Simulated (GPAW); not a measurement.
# HfS2 (P-3m1) in GPAW: a series of runs, part 2 of 2

GPAW 26.7.0.

**4. Band structure, LDA**

run.py

```python
from ase import Atoms
from ase.dft.bandgap import bandgap
from ase.io import write
from ase.units import GPa
from gpaw import GPAW, PW, setup_paths

setup_paths.insert(0, '.')

atoms = Atoms(['Hf', 'S', 'S'],
              cell=[[3.63966418, 0.0, 0.0],
                    [-1.81983209, 3.1520416411, 0.0],
                    [0.0, 0.0, 6.05556247]],
              scaled_positions=[[0.0, 0.0, 0.0],
                                [0.3333333333, 0.6666666667, 0.23604795],
                                [0.6666666667, 0.3333333333, 0.76395205]],
              pbc=True)

calc = GPAW(mode=PW(600),
            xc='LDA',
            kpts={'size': (6, 6, 3), 'gamma': True},
            occupations={'name': 'fermi-dirac', 'width': 0.05},
            setups={'Hf': 'jth', 'S': 'jth'},
            nbands=-12,
            convergence={'density': 1e-05, 'energy': 1e-05},
            maxiter=150,
            txt='gpaw.txt')
atoms.calc = calc
energy = atoms.get_potential_energy()
forces = atoms.get_forces()
stress = atoms.get_stress()
calc.write('gs.gpw')
write('result.traj', atoms)
print(f'Energy: {energy:.6f} eV')
print('Forces (eV/A):')
print(forces.round(4))
print('Stress (GPa):', (stress / GPa).round(3))
print('Fermi level:', round(calc.get_fermi_level(), 4), 'eV')
print(f'Gap: {bandgap(calc)[0]:.4f} eV, direct: {bandgap(calc, direct=True)[0]:.4f} eV')

path = atoms.cell.bandpath('GMKGALHA,LM,KH', npoints=100, eps=1e-4)
bs_calc = calc.fixed_density(kpts=path, symmetry='off', nbands=-24,
                             convergence={'bands': 'CBM+6.0', 'eigenstates': 1e-6}, txt='bands.txt')
bs = bs_calc.band_structure()
bs.write('bs.json')
print(f'Gap on the path: {bandgap(bs_calc)[0]:.4f} eV')
```

Potentials or basis: JTH PAW 2.0, LDA, pw.

Started as:

```
> OMP_NUM_THREADS=1 python run.py
```

Hardware: 1 thread of Arm Neoverse V1, shared host.

It converged, with:

```yaml
Free_energy: -21.7152 eV
Pressure: -4.7 GPa
Largest_force: 0.288 eV/Å
Band_gap_on_the_k_mesh: 1.12 eV, indirect (least direct gap 1.81 eV)
Band_gap_along_the_path: 1.03 eV, indirect (least direct gap 1.82 eV)
```

Forces on the atoms (eV/Å):
```
Hf   0.000  0.000  0.000
S    0.000  0.000 -0.288
S    0.000  0.000  0.288
```

Stress tensor (GPa, compression positive):
```
-5.23  0.00  0.00
 0.00 -5.23  0.00
 0.00  0.00 -3.67
```

Levels at the corners of the path, in eV from the valence-band top:
| point | band 9 | band 10 | band 11 | band 12 | band 13 | band 14 | band 15 | band 16 |
| --- | --- | --- | --- | --- | --- | --- | --- | --- |
| Γ | -2.78 | -0.07 | -0.03 | -0.03 | 1.86 | 1.86 | 2.52 | 5.20 |
| M | -2.46 | -2.43 | -1.78 | -1.24 | 1.18 | 3.87 | 3.88 | 6.16 |
| K | -3.49 | -2.05 | -2.05 | -1.63 | 2.44 | 3.60 | 3.60 | 5.58 |
| Γ | -2.78 | -0.07 | -0.03 | -0.03 | 1.86 | 1.86 | 2.52 | 5.20 |
| A | -2.75 | -1.68 | -0.12 | -0.12 | 1.83 | 1.83 | 2.78 | 5.82 |
| L | -2.57 | -2.31 | -1.05 | -0.90 | 1.03 | 3.86 | 3.92 | 5.65 |
| H | -3.64 | -2.05 | -1.77 | -1.77 | 2.60 | 3.29 | 3.29 | 6.12 |
| A | -2.75 | -1.68 | -0.12 | -0.12 | 1.83 | 1.83 | 2.78 | 5.82 |
| L | -2.57 | -2.31 | -1.05 | -0.90 | 1.03 | 3.86 | 3.92 | 5.65 |
| M | -2.46 | -2.43 | -1.78 | -1.24 | 1.18 | 3.87 | 3.88 | 6.16 |
| K | -3.49 | -2.05 | -2.05 | -1.63 | 2.44 | 3.60 | 3.60 | 5.58 |
| H | -3.64 | -2.05 | -1.77 | -1.77 | 2.60 | 3.29 | 3.29 | 6.12 |

Caveat: the program truncates these outside data sets; spin-orbit coupling is left out, which moves the levels of the heavy elements; the mesh misses the band edges, which the band path finds closer together.

**5. Equation of state, vdW-DF-cx**

run.py

```python
from ase.eos import EquationOfState
from ase.io import Trajectory, read
from ase.units import GPa
from gpaw import GPAW, PW

atoms = read('POSCAR')

traj = Trajectory('eos.traj', 'w')
volumes, energies = [], []
for x in [0.94, 0.96, 0.98, 1.0, 1.02, 1.04, 1.06]:
    a = atoms.copy()
    a.set_cell(atoms.cell * x**(1 / 3), scale_atoms=True)
    calc = GPAW(mode=PW(600),
                xc={'name': 'vdW-DF-cx', 'backend': 'libvdwxc'},
                kpts={'size': (6, 6, 3), 'gamma': True},
                occupations={'name': 'fermi-dirac', 'width': 0.05},
                nbands=24,
                convergence={'density': 1e-05, 'energy': 1e-05},
                maxiter=150,
                txt=f'eos-{x:.2f}.txt')
    a.calc = calc
    energies.append(a.get_potential_energy(force_consistent=True))
    volumes.append(a.get_volume())
    calc.write(f'eos-{x:.2f}.gpw')
    traj.write(a)
    print(f'{x:.2f} {volumes[-1]:10.4f} A^3 {energies[-1]:14.6f} eV', flush=True)

v0, e0, B = EquationOfState(volumes, energies, eos='birchmurnaghan').fit()
print(f'V0 = {v0:.4f} A^3, E0 = {e0:.6f} eV, B0 = {B / GPa:.2f} GPa')
```

POSCAR

```
HfS2
1.0
    3.6396641800      0.0000000000      0.0000000000
   -1.8198320900      3.1520416411      0.0000000000
    0.0000000000      0.0000000000      6.0555624700
Hf S
1 2
Direct
    0.0000000000      0.0000000000      0.0000000000
    0.3333333333      0.6666666667      0.2360479500
    0.6666666667      0.3333333333      0.7639520500
```

Potentials or basis: GPAW PAW data sets (gpaw-data 1.2.1), pw.

Started as:

```
> OMP_NUM_THREADS=1 python run.py
```

Hardware: 1 thread of AMD EPYC 7B13 (Zen 3), shared host.

The run converged. Its results:

```yaml
Equilibrium_volume: 23.19 Å³/atom
Bulk_modulus_at_fixed_shape_and_positions: 97 GPa
Pressure_derivative_of_the_bulk_modulus: 4.0
```

Energy against volume, from the lowest point:
| volume (Å³/atom) | energy (meV/atom) |
| --- | --- |
| 21.768 | 29.03 |
| 22.231 | 12.66 |
| 22.694 | 3.25 |
| 23.157 | 0.00 |
| 23.620 | 2.34 |
| 24.084 | 9.79 |
| 24.547 | 21.85 |

Caveat: the cell was scaled at fixed shape and fractional positions, which overstates the stiffness of a crystal with free parameters, most of all of layers and chains; the PAW data sets were made with another functional, which shifts forces and pressure a little. The run has no spin-orbit coupling, so splittings on Hf are missing.

**6. Phonons, RPBE+D3(BJ)**

run.py

```python
import json
import numpy as np
from ase import Atoms
from ase.calculators.mixing import SumCalculator
from ase.constraints import FixSymmetry
from ase.filters import FrechetCellFilter
from ase.io import read, write
from ase.optimize import BFGS
from dftd3.ase import DFTD3
from phonopy import Phonopy
from phonopy.structure.atoms import PhonopyAtoms
from gpaw import GPAW, PW

atoms = read('HfS2.cif')

calc = GPAW(mode=PW(590),
            xc='RPBE',
            kpts={'size': (8, 8, 5), 'gamma': True},
            occupations={'name': 'fermi-dirac', 'width': 0.05},
            nbands=24,
            convergence={'density': 1e-06, 'eigenstates': 1e-09},
            random=True,
            maxiter=75,
            txt='gpaw.txt')
atoms.calc = SumCalculator([calc, DFTD3(method='rpbe', damping='d3bj')])
atoms.set_constraint(FixSymmetry(atoms))
BFGS(FrechetCellFilter(atoms), trajectory='relax.traj', logfile='-').run(fmax=0.005, steps=40)
atoms.set_constraint()
energy = atoms.get_potential_energy()
forces = atoms.get_forces()
stress = atoms.get_stress()
calc.write('gs.gpw')
write('result.traj', atoms)
print('Cell:', atoms.cell.cellpar().round(4))
print(atoms.get_scaled_positions().round(5))

def force_constants(scale):
    unit = PhonopyAtoms(symbols=atoms.get_chemical_symbols(), cell=atoms.cell[:] * scale**(1 / 3),
                        scaled_positions=atoms.get_scaled_positions())
    ph = Phonopy(unit, supercell_matrix=np.diag([1, 1, 1]), primitive_matrix=np.eye(3), symprec=1e-4)
    ph.generate_displacements(distance=0.02)
    forces = []
    for i, sc in enumerate(ph.supercells_with_displacements):
        a = Atoms(sc.symbols, cell=sc.cell, scaled_positions=sc.scaled_positions, pbc=True)
        c = GPAW(mode=PW(590),
                 xc='RPBE',
                 kpts={'size': (8, 8, 5), 'gamma': True},
                 occupations={'name': 'fermi-dirac', 'width': 0.05},
                 nbands=24,
                 convergence={'density': 1e-06, 'eigenstates': 1e-09},
                 random=True,
                 maxiter=75,
                 txt=f'disp-{scale:.3f}-{i:02d}.txt')
        a.calc = SumCalculator([c, DFTD3(method='rpbe', damping='d3bj')])
        f = a.get_forces()
        forces.append(f - f.mean(axis=0))
        print(f'displacement {i}: drift', f.mean(axis=0).round(5), flush=True)
    ph.forces = forces
    ph.produce_force_constants()
    ph.symmetrize_force_constants()
    return ph

qpoints = [[0.0, 0.0, 0.0]]
results = {}
for scale in [1.0]:
    ph = force_constants(scale)
    ph.run_qpoints(qpoints)
    nu = ph.qpoints.frequencies * 33.35641  # THz to cm^-1
    results[f'{scale:.3f}'] = nu.tolist()
    for qp, f in zip(qpoints, nu):
        print(scale, np.round(qp, 4), f.round(2))
json.dump(results, open('phonons.json', 'w'))
```

HfS2.cif

```cif
data_HfS2
_cell_length_a 3.63966418
_cell_length_b 3.63966418
_cell_length_c 6.05556247
_cell_angle_alpha 90.00000000
_cell_angle_beta 90.00000000
_cell_angle_gamma 120.00000000
_space_group_name_H-M_alt 'P1'
_space_group_name_Hall 'P 1'
_space_group_IT_number 1
loop_
_space_group_symop_operation_xyz
'x,y,z'
loop_
_atom_site_label
_atom_site_type_symbol
_atom_site_symmetry_multiplicity
_atom_site_Wyckoff_symbol
_atom_site_fract_x
_atom_site_fract_y
_atom_site_fract_z
_atom_site_occupancy
Hf1 Hf 1 a 0.0000000000 0.0000000000 0.0000000000 1
S1 S 1 a 0.3333333333 0.6666666667 0.2360479500 1
S2 S 1 a 0.6666666667 0.3333333333 0.7639520500 1
```

Potentials or basis: the program's PAW data sets (release 1.2.1) made for this functional, pw.

Started as:

```
> OMP_NUM_THREADS=1 python run.py
```

gpaw.txt:

```text
__  _  _
 | _ |_)|_||  |
 |__||  | ||/\| - 26.7.0

Input parameters:
  mode=PW(ecut=590.0),
  convergence={'density': 1e-06, 'eigenstates': 1e-09},
  kpts=MonkhorstPack(size=(8, 8, 5), gamma=True),
  maxiter=75,
  nbands=24,
  occupations=Occupations(name='fermi-dirac', width=0.05),
  random=True,
  xc=XC(name='RPBE')
Initializing wave functions with random numbers

            S

        S

       Hf

Atoms  # Å, Bohr magnetons
|   | symbol |        x |        y |        z |    initial magnetic moments |
|---|--------|----------|----------|----------|-----------------------------|
| 0 |     Hf | 0.000000 | 0.000000 | 0.000000 | ( 0.0000,  0.0000,  0.0000) |
| 1 |      S | 0.000000 | 2.101361 | 1.429403 | ( 0.0000,  0.0000,  0.0000) |
| 2 |      S | 1.819832 | 1.050681 | 4.626159 | ( 0.0000,  0.0000,  0.0000) |

Unit cell  # Å
| periodic |         x |        y |        z |  lengths |     angles |
|----------|-----------|----------|----------|----------|------------|
[... 910 lines left out ...]
|iter:   4| |  -19.069989 | -3.70 | -2.35 |
|iter:   5| |  -19.069837c| -4.87 | -2.75 |
|iter:   6| |  -19.069857c| -5.57 | -3.11 |
|iter:   7| |  -19.069860c| -6.70 | -3.77 |
|iter:   8| |  -19.069860c| -8.05 | -4.47 |
|iter:   9| |  -19.069860c| -9.28c| -5.07 |
|iter:  10| |  -19.069860c|-10.03c| -5.94 |
|iter:  11| |  -19.069860c|-10.30c| -6.37c|

Converged in 11 steps
Energy contributions relative to reference atoms: (reference = -431621.718146)

Energy contributions:
  Kinetic:          42.115339
  Coulomb:         -41.162269
  Zero:             -0.213521
  External:          0.000000
  Xc:              -19.809408
  Entropy:          -0.000003
  Spinorbit:         0.000000
  ----------------------------
  Free energy:     -19.069861
  Extrapolated:    -19.069860
[... 259 lines left out ...]
|          5 |        -5.229 |     2.000 |
|          6 |         1.139 |     2.000 |
|          7 |         4.129 |     2.000 |
|          8 |         4.129 |     2.000 |
|          9 |         6.269 |     2.000 |
[... 8 lines left out ...]
|         18 |        13.004 |     0.000 |
|         19 |        16.629 |     0.000 |
|        ... |               |        
[... cut ...]
s |  2.000 |     -66.835 |    1.397 |
    |   6s |  2.000 |      -5.043 |    1.397 |
    |   5p |  6.000 |     -35.601 |    1.307 |
    |   6p |  0.000 |      -1.407 |    1.307 |
    |   5d |  2.000 |      -2.651 |    1.334 |
    |    d |        |      24.560 |    1.334 |
[... 615 lines left out ...]
Forces  # eV/Ang
|        x |        y |        z |
|----------|----------|----------|
| -0.00000 |  0.00000 |  0.00000 |  # Hf   0
| -0.00000 |  0.00000 |  0.04416 |  # S    1
|  0.00000 | -0.00000 | -0.04416 |  # S    2

# Writing to gs.gpw (mode='')
```

stdout:

```text
Step          Energy          fmax
BFGS:    0      -24.168968        1.350528
BFGS:    1      -24.219355        1.101709
BFGS:    2      -24.321312        0.884435
BFGS:    3      -24.343918        0.828285
BFGS:    4      -24.416667        0.540216
BFGS:    5      -24.421686        0.461811
BFGS:    6      -24.433332        0.375793
BFGS:    7      -24.471660        0.320435
BFGS:    8      -24.521171        0.369645
BFGS:    9      -24.544925        0.277113
BFGS:   10      -24.571236        0.062976
BFGS:   11      -24.571860        0.014425
BFGS:   12      -24.571899        0.001959
Cell: [  3.4105   3.4105   5.3287  90.      90.     120.    ]
[[0.      0.      0.     ]
 [0.33333 0.66667 0.2836 ]
 [0.66667 0.33333 0.7164 ]]
displacement 0: drift [-0. -0. -0.]
displacement 1: drift [-0.e+00 -0.e+00  1.e-05]
displacement 2: drift [-0.e+00 -0.e+00 -1.e-05]
1.0 [0. 0. 0.] [ -0.    -0.     0.   196.67 196.67 282.94 282.94 360.41 383.47]
```

disp-1.000-00.txt:

```text
__  _  _
 | _ |_)|_||  |
 |__||  | ||/\| - 26.7.0

Input parameters:
  mode=PW(ecut=590.0),
  convergence={'density': 1e-06, 'eigenstates': 1e-09},
  kpts=MonkhorstPack(size=(8, 8, 5), gamma=True),
  maxiter=75,
  nbands=24,
  occupations=Occupations(name='fermi-dirac', width=0.05),
[... 210 lines left out ...]
|          5 |        -3.283 |     2.000 |
|          6 |         2.124 |     2.000 |
|          7 |         5.510 |     2.000 |
|          8 |         5.511 |     2.000 |
[... 8 lines left out ...]
|         17 |        13.843 |     0.000 |
|         18 |        14.928 |     0.000 |
|        ... |               |           |
|         23 |        23.648 |     0.000 |

No gap
No difference between direct/indirect transitions

Forces  # eV/Ang
|        x |        y |        z |
|----------|----------|----------|
| -0.06510 |  0.00012 | -0.37008 |  # Hf   0
|  0.03636 | -0.00074 |  0.23157 |  # S    1
|  0.02873 |  0.00062 |  0.13850 |  # S    2
```

Hardware: 1 thread of Intel Xeon Platinum 8259CL at 2.50GHz (Skylake/Cascade Lake), shared host.

What came out:

```
Free energy                            : -24.5726 eV
Relaxed volume                         : 17.89 Å³/atom
Relaxed cell                           : a = 3.410 Å, b = 3.410 Å, c = 5.329 Å, α = 90.00°, β = 90.00°, γ = 120.00°
Space group after relaxing (to 0.05 Å) : P-3m1 (No. 164)
Pressure after relaxing                : 0.0 GPa
Band gap on the k mesh                 : none (metal or under the smearing width)
Highest phonon frequency at Γ          : 383 cm⁻¹
Dispersion energy per atom             : -2.022 eV
```

Forces in eV/Å, atoms in the order of the input:
```
Hf   0.000  0.000  0.000
S    0.000  0.000  0.002
S    0.000  0.000 -0.002
```

Final structure:
```xyz
3
Lattice="3.4105 0.0000 0.0000 -1.7052 2.9535 0.0000 0.0000 0.0000 5.3287" Properties=species:S:1:pos:R:3 pbc="T T T"
Hf    0.0000    0.0000    0.0000
S     0.0000    1.9690    1.5112
S     1.7052    0.9845    3.8175
```

Phonon frequencies in cm⁻¹ (negative: imaginary):
```csv
q point,frequencies
"(0.000, 0.000, 0.000)",0 0 0 197 197 283 283 360 383
```

Caveat: the volume moved by over 15 % at a fixed basis, so the end points are rough. Spin-orbit coupling is left out, which matters for the levels of Hf.

**7. The runs side by side**

| task | level | potentials or basis | spin | cell | k mesh | cutoff (eV) | maxiter | band path | band points | spin axis theta (degrees) | spin axis phi (degrees) | other keys | gap on the mesh (eV) | pressure (GPa) | V0 of scaled cells (Å³/atom) | B0 (GPa) | largest force (eV/Å) |
| --- | --- | --- | --- | --- | --- | --- | --- | --- | --- | --- | --- | --- | --- | --- | --- | --- | --- |
| band structure | vdW-DF | GPAW PAW data sets (gpaw-data 1.2.1), pw | SOC, no magnetisation | as given | 6 × 6 × 3 | 600 | 150 | GMKGALHA,LM,KH | 80 | 0 | 0 | - | 1.29 | - | - | - | 0.65 |
| equation of state | BEEF-vdW | GPAW PAW data sets (gpaw-data 1.2.1), pw | off | as given | 6 × 6 × 3 | 600 | 150 | - | - | - | - | - | - | - | 23.78 | 92 | - |
| band structure | LDA | JTH PAW 2.0, LDA, pw | off | as given | 6 × 6 × 3 | 600 | 150 | GMKGALHA,LM,KH | 100 | - | - | - | 1.12 | -4.7 | - | - | 0.29 |
| equation of state | vdW-DF-cx | GPAW PAW data sets (gpaw-data 1.2.1), pw | off | as given | 6 × 6 × 3 | 600 | 150 | - | - | - | - | - | - | - | 23.19 | 97 | - |
| phonons | RPBE+D3(BJ) | the program's PAW data sets (release 1.2.1) made for this functional, pw | off | relaxed | 8 × 8 × 5 | 590 | 75 | - | - | - | - | several, not listed | none | 0.0 | - | - | - |

Alike in all rows: smearing fermi-dirac 0.05 eV.

Caveats: the PAW data sets were made with another functional, which shifts forces and pressure a little (some runs); the cell was scaled at fixed shape and fractional positions, which overstates the stiffness of a crystal with free parameters, most of all of layers and chains (some runs); spin-orbit coupling was added after a scalar SCF, so levels and gaps hold it while energy, forces, pressure and moments don't (some runs); this program's spin-orbit splittings come out too wide for heavy elements (some runs); the program truncates these outside data sets (some runs); spin-orbit coupling is left out, which moves the levels of the heavy elements (some runs); the mesh misses the band edges, which the band path finds closer together (some runs).

Absolute energies hang on the potentials; compare differences alone.

**8. How close it comes**

Step 2. A measured gap of HfS2 is 1.96 eV (indirect; quoted in “Stress-Tuned Optical Transitions in Layered 1T-MX2 (M=Hf, Zr, Sn; X=S, Se) Crystals”, 2022, pmc:9565717); the calculated 1.24 eV misses it by -0.72 eV. The value is that of vdW-DF, without temperature or zero-point motion. The cell is a database's relaxed one, not the measured one, which moves gaps too.

Step 4. Against the measured gap of HfS2, 1.96 eV (indirect; quoted in “Stress-Tuned Optical Transitions in Layered 1T-MX2 (M= Hf, Zr, Sn; X= S, Se) Crystals”, 2022, arxiv:2210.12074), the calculated 1.03 eV is off by -0.93 eV. Spin-orbit coupling on Hf is left out. The value is that of LDA, without temperature or zero-point motion. Semilocal functionals fall short of measured gaps as a rule. The cell is a database's relaxed one, not the measured one, which moves gaps too.
